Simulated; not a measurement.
Input, command and steps of a relaxation.

```yaml
crystal:
  lattice:
    - [3.0907182649, 0.0, 0.0]
    - [-1.5453591324, 2.6766405333, 0.0]
    - [0.0, 0.0, 4.9109126763]
  atoms:
    - { symbol: Ta, position: [0.3333333333, 0.6666666667, 0.2527015663] }
    - { symbol: Ta, position: [0.6666666667, 0.3333333333, 0.7472984337] }
    - { symbol: C, position: [0.0, 0.0, 0.0] }
basis:
  ecutwfc: 420
kpoints:
  mp_grid: { grid: [18, 18, 8] }
hamiltonian:
  xc: pbe
scf:
  occupations: { method: gaussian, width: 0.1 }
output:
  forces: true
  stress: true
  eigenvalues: true
relax:
  adjacent_minimum: "off"
  f_tol: 0.01
  max_steps: 30
  cell: { stress_tol: 0.1, fix: [volume] }
```

```bash
dft run input.yaml --threads 1 --pin off --max-ram 2560MiB --backend cpu --events-out ev --progress --plain --runs-dir out
```

These are results of an electronic-structure code, DFT PBE, scalar-relativistic, plane waves, PAW, not measurements.

The volume is held at 0.97 times that of the relaxed cell.

Of 6 frames 5 are shown, positions in Å and forces in eV/Å; the SCF threshold varies from step to step. Steps run on the plane waves of an earlier cell, with a Pulay correction in the pressure. The basis is chosen afresh for the last frame, the zero of the energies, and at times for earlier ones too; energy and pressure step there, also at an unchanged geometry. The mark taken_back stands on steps that the optimiser undid.

```xyz
3
Lattice="3.0907 0.0000 0.0000 -1.5454 2.6766 0.0000 0.0000 0.0000 4.9109" Properties=species:S:1:pos:R:3:forces:R:3 pbc="T T T" step=1 free_energy_over_end_meV_per_atom=0.72 pressure_GPa=8.89
Ta    0.0000    1.7844    1.2410    0.0000    0.0000    0.2639
Ta    1.5454    0.8922    3.6699    0.0000    0.0000   -0.2639
C     0.0000    0.0000    0.0000    0.0000    0.0000    0.0000
3
Lattice="3.0920 0.0000 0.0000 -1.5460 2.6777 0.0000 0.0000 0.0000 4.9069" Properties=species:S:1:pos:R:3:forces:R:3 pbc="T T T" step=2 free_energy_over_end_meV_per_atom=1.16 pressure_GPa=7.72 taken_back
Ta    0.0000    1.7852    1.2585    0.0000    0.0000   -0.3289
Ta    1.5460    0.8926    3.6484    0.0000    0.0000    0.3289
C     0.0000    0.0000    0.0000    0.0000    0.0000    0.0000
3
Lattice="3.0877 0.0000 0.0000 -1.5438 2.6740 0.0000 0.0000 0.0000 4.9206" Properties=species:S:1:pos:R:3:forces:R:3 pbc="T T T" step=3 free_energy_over_end_meV_per_atom=0.07 pressure_GPa=8.31
Ta    0.0000    1.7827    1.2517    0.0000    0.0000   -0.0072
Ta    1.5438    0.8913    3.6688    0.0000    0.0000    0.0072
C     0.0000    0.0000    0.0000    0.0000    0.0000    0.0000
3
Lattice="3.0929 0.0000 0.0000 -1.5465 2.6785 0.0000 0.0000 0.0000 4.9039" Properties=species:S:1:pos:R:3:forces:R:3 pbc="T T T" step=4 free_energy_over_end_meV_per_atom=0.08 pressure_GPa=8.29 taken_back
Ta    0.0000    1.7857    1.2484    0.0000    0.0000   -0.0297
Ta    1.5465    0.8928    3.6555    0.0000    0.0000    0.0297
C     0.0000    0.0000    0.0000    0.0000    0.0000    0.0000
3
Lattice="3.0903 0.0000 0.0000 -1.5451 2.6762 0.0000 0.0000 0.0000 4.9123" Properties=species:S:1:pos:R:3:forces:R:3 pbc="T T T" step=6 free_energy_over_end_meV_per_atom=0.00 pressure_GPa=8.33
Ta    0.0000    1.7842    1.2495    0.0000    0.0000    0.0000
Ta    1.5451    0.8921    3.6628    0.0000    0.0000    0.0000
C     0.0000    0.0000    0.0000    0.0000    0.0000    0.0000
```

The run took 73 s on 1 thread of Arm Neoverse V1 (shared host), peak memory 0.46 GiB.

Spin–orbit coupling is left out, which can shift energies with elements as heavy as these.